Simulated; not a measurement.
Two inputs for Ba₂SrTi₃O₉

Cell: a computed structure from the Materials Project (it need not be an observed phase), taken as it stands.

Space group Cmm2 (No. 35); a = 5.6444, b = 16.9095, c = 4.0980 Å.

| site | Wyckoff | site symmetry | x | y | z |
| --- | --- | --- | --- | --- | --- |
| Ba | 4e | m.. | 0.5000 | 0.8330 | 0.9950 |
| Sr | 2a | mm2 | 0.0000 | 0.0000 | 0.0048 |
| Ti4 | 4e | m.. | 0.5000 | 0.3353 | 0.5137 |
| Ti6 | 2b | mm2 | 0.5000 | 0.0000 | 0.5143 |
| O7 | 4e | m.. | 0.5000 | 0.3374 | 0.9645 |
| O9 | 2b | mm2 | 0.5000 | 0.0000 | 0.9644 |
| O10 | 8f | 1 | 0.2470 | 0.9183 | 0.4730 |
| O11 | 4c | ..2 | 0.7500 | 0.7500 | 0.4781 |

One atom of each set is listed; the run and its k-mesh use a cell of 15 atoms with edges of 8.91, 8.91, 4.10 Å.

Reference run. All values are calculated (DFT, PBE, plane waves and PAW (field gradients read without the response of the frozen cores, which leaves them typically 4 to 6 % off), scalar-relativistic, 420 eV cutoff, Γ-centred 4×4×5 k-points, Fermi–Dirac smearing 0.02 eV), not measured.

(1) The input is changed as follows: `kpoints.mp_grid.grid`: [4, 4, 5] → [2, 2, 2]. What happens to V_zz (10²¹ V/m²) and η?

Results:

(1) 

| site | V_zz reference | η reference | V_zz changed | η changed |
| --- | --- | --- | --- | --- |
| Ba | 1.13 | 0.11 | -1.49 | 0.48 |
| Sr | 0.99 | 0.78 | -1.05 | 0.18 |
| Ti4 | 1.29 | 0.28 | -0.25 | 0.38 |
| Ti6 | 1.44 | 0.67 | -0.66 | 0.05 |
| O7 | 1.65 | 0.23 | -0.40 | 0.84 |
| O9 | 1.41 | 0.45 | 0.32 | 0.20 |
| O10 | 2.54 | 0.12 | 2.59 | 0.21 |
| O11 | 2.92 | 0.33 | 2.96 | 0.37 |

The largest change of V_zz along a kept axis is on O10, from 2.54 to 2.59. The whole tensor moves most on O9, by 1.54 along its most changed direction. In per cent, |V_zz| changes by +2 on O (all sites that start above 0.5, bar those whose gradient vanishes or changes sign or whose main axis turns by over 40°). On O7, Ti6, O9, Ti4, Ba, Sr the largest principal value lies along another axis in the second run, so the two V_zz can't be compared directly. At these positions the changed run has forces up to 0.4 eV/Å, so its atoms aren't at their own equilibrium. SCF iterations: 6 and 7. In the changed run the k-mesh is coarser than the standard one, so its values aren't converged ones.

On the reference run: Without spin–orbit coupling (the program notes it for Ba and Sr) the gradients can shift by some per cent, and by up to a factor of two, as the program warns.

Time and hardware: of two timed runs behind this (inputs of 15 atoms), the shorter needed 6.4 s of wall time and the longer 33 s, on one thread of Intel Xeon Platinum 8375C (Ice Lake). Launch command: `dft run input.yaml --threads 1 --pin off --max-ram 3072MiB --backend cpu --events-out ev --progress --plain --runs-dir out`. The hosts were shared, so the times are rough. The program was a development build.
